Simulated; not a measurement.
# V2O3 (R-3c): which magnetic order lies lowest, part 3 of 4

Which of a few magnetic orders of V2O3 (R-3c) is lowest at one geometry?

DFT PBE, scalar-relativistic, plane waves, PAW. The steps go on from the part before.

### 4 Antiferromagnetic, in the cell as typed

File input.yaml:

```yaml
crystal:
  lattice:
    - [2.4259269091, 1.400609554, 4.7705932938]
    - [-2.4259269091, 1.400609554, 4.7705932938]
    - [0.0, -2.801219108, 4.7705932938]
  atoms:
    - { symbol: V, position: [0.3402853336, 0.3402853336, 0.3402853336], spin: 2.0 }
    - { symbol: V, position: [0.1597146664, 0.1597146664, 0.1597146664], spin: -2.0 }
    - { symbol: V, position: [0.6597146664, 0.6597146664, 0.6597146664], spin: 2.0 }
    - { symbol: V, position: [0.8402853336, 0.8402853336, 0.8402853336], spin: -2.0 }
    - { symbol: O, position: [0.5744492812, 0.9255507188, 0.25] }
    - { symbol: O, position: [0.25, 0.5744492812, 0.9255507188] }
    - { symbol: O, position: [0.9255507188, 0.25, 0.5744492812] }
    - { symbol: O, position: [0.4255507188, 0.0744492812, 0.75] }
    - { symbol: O, position: [0.75, 0.4255507188, 0.0744492812] }
    - { symbol: O, position: [0.0744492812, 0.75, 0.4255507188] }
basis:
  ecutwfc: 420
  ecutrho_ratio: 4
kpoints:
  mp_grid: { grid: [6, 6, 6] }
hamiltonian:
  xc: pbe
scf:
  occupations: { method: gaussian, width: 0.05 }
  lower_state_search: "off"
output:
  forces: true
  stress: true
  eigenvalues: true
  populations: true
magnetization:
  spin_polarized: true
```

Command:

```sh
$ dft run input.yaml --threads 4 --pin off --max-ram 10240MiB --backend cpu --events-out ev --progress --plain --runs-dir out
```

The program printed:

```text
Warning: RAYON_NUM_THREADS=4 ignored (pool sized by the plan → 4); use --threads N
Engine: dft, x86_64-unknown-linux-gnu
Pseudopotentials: kind: paw
Pseudopotential: V, paw, valence charge 13, recommended cutoff 420 eV (normal), V.paw
Pseudopotential: O, paw, valence charge 6, recommended cutoff 420 eV (normal), O.paw
Functional definition: PBE
  parameter kappa = 0.804
  parameter beta = 0.06672455060314922
  exchange = pbe_x(kappa = kappa, mu = beta*pi^2/3)
  correlation = pbe_c(beta = beta)
Crystal: 10 atoms, lattice volume = 97.256 Å³
Basis set: ecut = 420 eV, 1899 PW (Γ), exchange–correlation on 80×80×80 points (8 copies of the dense FFT grid, shifted against one another)
Bands: 58, of which v1, the nominal top of the filled ones, is band 44 counted from 1 (43 counted from 0)
Symmetry: 6 space group operations
Space group: R-3 (ITA 148), of the structure as read, at distance tolerance 4.6e-5 Å
Magnetic group: BNS 167.107 (UNI 1337), of the structure as read, at distance tolerance 4.6e-5 Å
k-points: 40 of 216
Non-local potential: V, projectors of the file, l = 0: 3, l = 1: 2, l = 2: 3, l = 3: 1
Non-local potential: O, projectors of the file, l = 0: 2, l = 1: 2, l = 2: 1
PAW form: soft (Blöchl's): semilocal exchange-correlation on the pseudo side does not see the compensation charge
PAW one-centre angular grid: V, 590 points (default); XC on 64 Gauss nodes
PAW one-centre angular grid: O, 110 points (default); XC on 64 Gauss nodes
Initial density: superposition of atomic densities (chi_scale 0.1, normalization cell, long waves kept (reshape's long-wave potential 0.00 eV rms))
Starting moments: Σ|m| = 8 μB on 4 of 10 sites
Starting magnetic order: altermagnet, g-wave, bulk spin-momentum locking; spin-degenerate planes through Γ normal to [0 1 -1], [1 -1 0], [1 0 -1] of the run's lattice
Initial wavefunctions: pseudopotential atomic-orbital guess
Functional: x = pbe(κ = 0.804, μ = 0.2195149727645171), c = pbe(β = 0.06672455060314922)
SCF iter   1: F=—  HF=-15062.459616 eV  |F-HF|=—  |Δ(HF+E_count)|=         —  Δρ=6.31e-2 (↑6.31e-2 ↓6.31e-2)  dr2=1.08e1  dr2_m=1.23e0  M=-0.000 μB ∫|m|=6.253 μB  β_m=0.30  ethr=3.10e-3  ⟨swp⟩=5.8  Hψ=15569  notcnv=0  defer=66
preconditioner: auto → Kerker (q_TF=auto, 2.683 Å⁻¹)  [metal: Δε(μ)=0.001 eV  Ē_g=8.901 eV  σ=0.050 eV  W_gap=0.01  n_scr=34 (ndim 8)  ℏωp=28.2 eV  f_vac=0.000  D(μ)=18.05/eV (n_scr^D=302)]
spin=Collinear: Kerker preconditioning applied to the charge; magnetization (m = ρ↑ − ρ↓) channel mixes plain (no charge-response kernel on spin).
SCF iter   2: F=—  HF=-15061.558481 eV  |F-HF|=—  |Δ(HF+E_count)|=   9.01e-1  Δρ=3.83e-2 (↑3.83e-2 ↓3.83e-2)  dr2=2.15e0  dr2_m=9.08e-1  M=-0.000 μB ∫|m|=5.993 μB  β_m=0.30  ethr=3.10e-3  ⟨swp⟩=3.0  Hψ=9328  notcnv=0  defer=536
SCF iter   3: F=—  HF=-15061.643839 eV  |F-HF|=—  |Δ(HF+E_count)|=   8.54e-2  Δρ=2.89e-2 (↑2.89e-2 ↓2.89e-2)  dr2=1.11e0  dr2_m=5.57e-1  M=0.001 μB ∫|m|=5.880 μB  β_m=0.30  ethr=2.44e-3  ⟨swp⟩=2.0  Hψ=5824  notcnv=0  defer=564
SCF iter   4: F=—  HF=-15061.588087 eV  |F-HF|=—  |Δ(HF+E_count)|=   5.58e-2  Δρ=2.16e-2 (↑2.16e-2 ↓2.12e-2)  dr2=1.42e-1  dr2_m=3.70e-1  M=-0.008 μB ∫|m|=5.733 μB  β_m=0.30  ethr=1.26e-3  ⟨swp⟩=2.1  Hψ=6873  notcnv=0  defer=568
SCF iter   5: F=—  HF=-15061.679681 eV  |F-HF|=—  |Δ(HF+E_count)|=   9.16e-2  Δρ=1.62e-2 (↑1.46e-2 ↓1.62e-2)  dr2=3.46e-2  dr2_m=2.00e-1  M=0.046 μB ∫|m|=5.701 μB  β_m=0.30  ethr=1.61e-4  ⟨swp⟩=3.0  Hψ=9032  notcnv=0  defer=582
SCF iter   6: F=—  HF=-15061.740426 eV  |F-HF|=—  |Δ(HF+E_count)|=   6.07e-2  Δρ=1.32e-2 (↑1.32e-2 ↓9.63e-3)  dr2=3.99e-2  dr2_m=1.11e-1  M=-0.103 μB ∫|m|=5.678 μB  β_m=0.30  ethr=3.93e-5  ⟨swp⟩=2.0  Hψ=6845  notcnv=0  defer=582
SCF iter   7: F=—  HF=-15061.768909 eV  |F-HF|=—  |Δ(HF+E_count)|=   2.85e-2  Δρ=8.53e-3 (↑8.53e-3 ↓8.51e-3)  dr2=6.34e-3  dr2_m=6.22e-2  M=-0.018 μB ∫|m|=5.649 μB  β_m=0.30  ethr=3.93e-5  ⟨swp⟩=1.5  Hψ=4969  notcnv=0  defer=582
SCF iter   8: F=—  HF=-15061.791671 eV  |F-HF|=—  |Δ(HF+E_count)|=   2.28e-2  Δρ=7.63e-3 (↑5.81e-3 ↓7.63e-3)  dr2=9.03e-3  dr2_m=3.94e-2  M=0.041 μB ∫|m|=5.613 μB  β_m=0.30  ethr=7.20e-6  ⟨swp⟩=2.0  Hψ=8118  notcnv=0  defer=582
Mixer restart at iter 8: flushing history
spin-set hold released at iteration 8 (site moments contracting): the magnetisation degrees of freedom join the quasi-Newton model from the next iteration; the mixer history was flushed
SCF iter   9: F=—  HF=-15061.800866 eV  |F-HF|=—  |Δ(HF+E_count)|=   9.20e-3  Δρ=6.46e-3 (↑6.46e-3 ↓4.09e-3)  dr2=1.58e-2  dr2_m=2.37e-2  M=-0.078 μB ∫|m|=5.595 μB  β_m=0.53  ethr=7.20e-6  ⟨swp⟩=2.0  Hψ=5981  notcnv=0  defer=582
SCF iter  10: F=—  HF=-15061.812243 eV  |F-HF|=—  |Δ(HF+E_count)|=   1.14e-2  Δρ=7.30e-3 (↑3.96e-3 ↓7.30e-3)  dr2=9.88e-2  dr2_m=1.67e-2  M=0.162 μB ∫|m|=5.569 μB  β_m=0.25  ethr=7.20e-6  ⟨swp⟩=2.1  Hψ=7194  notcnv=0  defer=582  recentre
SCF iter  11: F=—  HF=-15061.808971 eV  |F-HF|=—  |Δ(HF+E_count)|=   3.27e-3  Δρ=3.09e-3 (↑3.09e-3 ↓3.01e-3)  dr2=1.60e-4  dr2_m=8.20e-3  M=-0.011 μB ∫|m|=5.560 μB  β_m=0.49  ethr=7.20e-6  ⟨swp⟩=2.0  Hψ=6121  notcnv=0  defer=582
SCF iter  12: F=—  HF=-15061.813849 eV  |F-HF|=—  |Δ(HF+E_count)|=   4.88e-3  Δρ=3.40e-4 (↑3.19e-4 ↓3.40e-4)  dr2=5.06e-5  dr2_m=7.74e-5  M=-0.007 μB ∫|m|=5.500 μB  β_m=0.57  ethr=1.82e-7  ⟨swp⟩=3.0  Hψ=9491  notcnv=0  defer=582
SCF iter  13: F=—  HF=-15061.813999 eV  |F-HF|=—  |Δ(HF+E_count)|=   1.50e-4  Δρ=1.79e-4 (↑1.41e-4 ↓1.79e-4)  dr2=9.66e-6  dr2_m=2.07e-5  M=-0.005 μB ∫|m|=5.482 μB  β_m=0.79  ethr=5.75e-8  ⟨swp⟩=2.0  Hψ=8029  notcnv=0  defer=582
SCF iter  14: F=—  HF=-15061.814047 eV  |F-HF|=—  |Δ(HF+E_count)|=   4.74e-5  Δρ=7.71e-5 (↑6.67e-5 ↓7.71e-5)  dr2=4.72e-6  dr2_m=3.67e-6  M=-0.004 μB ∫|m|=5.469 μB  β_m=0.89  ethr=1.10e-8  ⟨swp⟩=2.1  Hψ=7641  notcnv=0  defer=582
SCF iter  15: F=—  HF=-15061.814052 eV  |F-HF|=—  |Δ(HF+E_count)|=   4.96e-6  Δρ=4.96e-5 (↑2.23e-5 ↓4.96e-5)  dr2=1.95e-6  dr2_m=8.81e-7  M=-0.003 μB ∫|m|=5.464 μB  β_m=0.95  ethr=5.37e-9  ⟨swp⟩=2.0  Hψ=7098  notcnv=0  defer=582
SCF iter  16: F=—  HF=-15061.814052 eV  |F-HF|=—  |Δ(HF+E_count)|=   3.78e-7  Δρ=2.77e-5 (↑1.91e-5 ↓2.77e-5)  dr2=1.31e-6  dr2_m=2.92e-7  M=-0.002 μB ∫|m|=5.463 μB  β_m=0.97  ethr=2.22e-9  ⟨swp⟩=2.6  Hψ=7086  notcnv=0  defer=582
SCF iter  17: F=—  HF=-15061.814052 eV  |F-HF|=—  |Δ(HF+E_count)|=   4.74e-8  Δρ=1.96e-5 (↑1.96e-5 ↓1.79e-5)  dr2=8.24e-7  dr2_m=1.93e-7  M=-0.002 μB ∫|m|=5.463 μB  β_m=0.99  ethr=1.48e-9  ⟨swp⟩=1.9  Hψ=4596  notcnv=0  defer=582
SCF iter  18: F=—  HF=-15061.814052 eV  |F-HF|=—  |Δ(HF+E_count)|=   2.30e-8  Δρ=1.52e-5 (↑1.52e-5 ↓1.25e-5)  dr2=4.39e-7  dr2_m=1.08e-7  M=-0.001 μB ∫|m|=5.463 μB  β_m=0.99  ethr=9.37e-10  ⟨swp⟩=1.8  Hψ=4473  notcnv=0  defer=582
SCF iter  19: F=-15061.814052 eV  HF=-15061.814052 eV  |F-HF|=1.94e-8  |Δ(HF+E_count)|=   2.85e-8  Δρ=3.29e-6 (↑3.29e-6 ↓1.57e-6)  dr2=2.55e-8  dr2_m=1.70e-9  M=-0.000 μB ∫|m|=5.463 μB  ethr=1.14e-10  ⟨swp⟩=8.1  Hψ=19377  notcnv=0
SCF 1 converged in 19 iterations: F = -15061.814052 eV  dr2 = 2.55e-8
SCF converged after 19 iterations
Magnetization: -0.0003 μB (43.9998 up, 44.0002 down)
Absolute magnetization: 5.4645 μB (∫|ρ↑−ρ↓|, with the PAW one-centre terms)
Spin contamination: 2.4741 ħ² per cell (⟨S²⟩ above its minimum at these occupations)
Per-site moments (μB) at R_I (Å): [(0.9996510862210953, 0.8127571354679979), (-0.9997825898275723, 0.8127571354679979), (0.9996510862210949, 0.8127571354679979), (-0.9997825898275714, 0.8127571354679975), (4.056808311332468e-7, 0.8127571354679975), (4.0568083091812417e-7, 0.8127571354679979), (4.056808310946615e-7, 0.8127571354679979), (4.056808311787343e-7, 0.8127571354679979), (4.056808311614703e-7, 0.8127571354679979), (4.0568083109460936e-7, 0.8127571354679979)]
Free energy (F): -15061.814052 eV
Harris-Foulkes:  -15061.814052 eV  (|F-HF|=1.94e-8)
Internal energy: -15061.799832 eV  (E = F + TS)
E sigma→0 (E₀):  -15061.806942 eV
Entropy (-TS):   -0.014220 eV (-1.422 meV/atom)
Fermi energy:    13.609483 eV
--- Per-component energies (eV) ---
  E_band       = -714.185017
  E_kinetic    = 2397.985224
  E_local      = -6066.003111  (includes V_loc(G=0)·N_el)
  E_nonlocal   = 104.650385
  E_hartree    = 2538.718312
  E_xc         = -963.938934
  E_vxc        = -1225.930225  (∫ρ·V_xc dr)
  E_paw        = -5398.962179  (= ΣΔE_a)
  E_vpaw       = -1002.343216  (= ΣTr[D̂ρ^β])
  E_aug_tail   = 0.015886  (compensation charges beyond the density's cutoff)
  E_ewald      = -7674.265415
  E_smearing   = -0.014220  (= −TS)
  E_closure    = -0.000000  (closes the sum)
  Σ components = -15061.814052   (vs F -15061.814052, Δ=0.00e0)
--- Forces (eV/Å), atoms counted from 1 ---
  atom   1  V      0.00000000     0.00000000     0.20624789
  atom   2  V      0.00000000     0.00000000    -0.20622563
  atom   3  V     -0.00000000     0.00000000    -0.20624789
  atom   4  V     -0.00000000    -0.00000000     0.20622563
  atom   5  O     -0.15664560    -0.00003138     0.00006180
  atom   6  O      0.07834997    -0.13564338     0.00006180
  atom   7  O      0.07829563     0.13567476     0.00006180
  atom   8  O      0.15664560     0.00003138    -0.00006180
  atom   9  O     -0.07834997     0.13564338    -0.00006180
  atom  10  O     -0.07829563    -0.13567476    -0.00006180
  max |Σ_I F_I| component: 5.53e-17 eV/Å
--- Stress (GPa, compression-positive) ---
        2.902295      -0.000001      -0.000000
        0.000001       2.902295       0.000000
       -0.000000       0.000000       0.861819
  P = ⅓ Tr σ = 2.2221 GPa (22.221 kbar)
--- Band table (eV; the first three rows and the last of 80) ---
[... 4 lines left out ...]
--- Löwdin populations: 10 sites ---
  site symbol       q [e]    m [muB]
     0      V     11.8442     1.3246
     1      V     11.8443    -1.3248
     2      V     11.8442     1.3246
     3      V     11.8443    -1.3248
     4      O      6.7170     0.0000
     5      O      6.7170     0.0000
     6      O      6.7170     0.0000
     7      O      6.7170     0.0000
     8      O      6.7170     0.0000
     9      O      6.7170     0.0000
  spilling = 0.003645 (of n_electrons = 88.000000)
```

Wall time 30 s (4 threads of Intel Xeon at 2.50GHz (Skylake/Cascade Lake), shared host); peak memory 0.72 GiB.

Result: volume 9.726 Å³/atom, pressure 2.22 GPa, metallic, moments in the atoms' spheres V 1.00, -1.00 μB.

In this order, neighbours among magnetic atoms: 3 of 4 parallel, 0 of 9 parallel (shell by shell, nearest first).

### 5 No spin polarisation

File input.yaml:

```yaml
crystal:
  lattice:
    - [2.4259269091, 1.400609554, 4.7705932938]
    - [-2.4259269091, 1.400609554, 4.7705932938]
    - [0.0, -2.801219108, 4.7705932938]
  atoms:
    - { symbol: V, position: [0.3402853336, 0.3402853336, 0.3402853336] }
    - { symbol: V, position: [0.1597146664, 0.1597146664, 0.1597146664] }
    - { symbol: V, position: [0.6597146664, 0.6597146664, 0.6597146664] }
    - { symbol: V, position: [0.8402853336, 0.8402853336, 0.8402853336] }
    - { symbol: O, position: [0.5744492812, 0.9255507188, 0.25] }
    - { symbol: O, position: [0.25, 0.5744492812, 0.9255507188] }
    - { symbol: O, position: [0.9255507188, 0.25, 0.5744492812] }
    - { symbol: O, position: [0.4255507188, 0.0744492812, 0.75] }
    - { symbol: O, position: [0.75, 0.4255507188, 0.0744492812] }
    - { symbol: O, position: [0.0744492812, 0.75, 0.4255507188] }
basis:
  ecutwfc: 420
  ecutrho_ratio: 4
kpoints:
  mp_grid: { grid: [6, 6, 6] }
hamiltonian:
  xc: pbe
scf:
  occupations: { method: gaussian, width: 0.05 }
output:
  forces: true
  stress: true
  eigenvalues: true
```

Command:

```sh
$ dft run input.yaml --threads 4 --pin off --max-ram 10240MiB --backend cpu --events-out ev --progress --plain --runs-dir out
```

The program printed, cut to the lines that bear on the results:

```text
Warning: RAYON_NUM_THREADS=4 ignored (pool sized by the plan → 4); use --threads N
[...]
[... 4 set-up lines as earlier in the session ...]
[...]
Crystal: 10 atoms, lattice volume = 97.256 Å³
[...]
  atom   5  O      0.17132093    -0.00000000     0.00000000
  atom   6  O     -0.08566047     0.14836828     0.00000000
  atom   7  O     -0.08566047    -0.14836828    -0.00000000
  atom   8  O     -0.17132093     0.00000000    -0.00000000
[...]
--- Stress (GPa, compression-positive) ---
       -3.680403      -0.000000       0.000000
       -0.000000      -3.680403      -0.000000
        0.000000      -0.000000      -1.770436
  P = ⅓ Tr σ = -3.0437 GPa (-30.437 kbar)
--- Band table (eV; the first three rows and the last of 32) ---
[...]
```

Wall time 5.3 s (4 threads of Intel Xeon at 2.50GHz (Skylake/Cascade Lake), shared host); peak memory 0.55 GiB.

In short: volume 9.726 Å³/atom, pressure -3.04 GPa, no gap.

### 6 Comparison

Orders of one name are numbered as they were run above.

```
                                      order  above the lowest (meV/atom)  largest moment (μB)  pressure (GPa)  gap on the mesh (eV)  order kept
                              ferromagnetic                          0.0                 0.84             0.0                  0.00         yes
antiferromagnetic, in the cell as typed (1)                          9.4                 1.00             1.3                  0.00         yes
antiferromagnetic, in the cell as typed (2)                          6.0                 1.01             1.4                  0.00         yes
antiferromagnetic, in the cell as typed (3)                         29.1                 1.00             2.2                  0.00         yes
                       no spin polarisation                         53.4                 0.00            -3.0                  0.00         yes
```

The first row is the run of the earlier session that started with parallel moments (-1506.2098 eV/atom).

The work goes on in this order: antiferromagnetic, in the cell as typed (2), as the task asked, though it isn't the lowest.

(Part 3 of 4 ends here.)
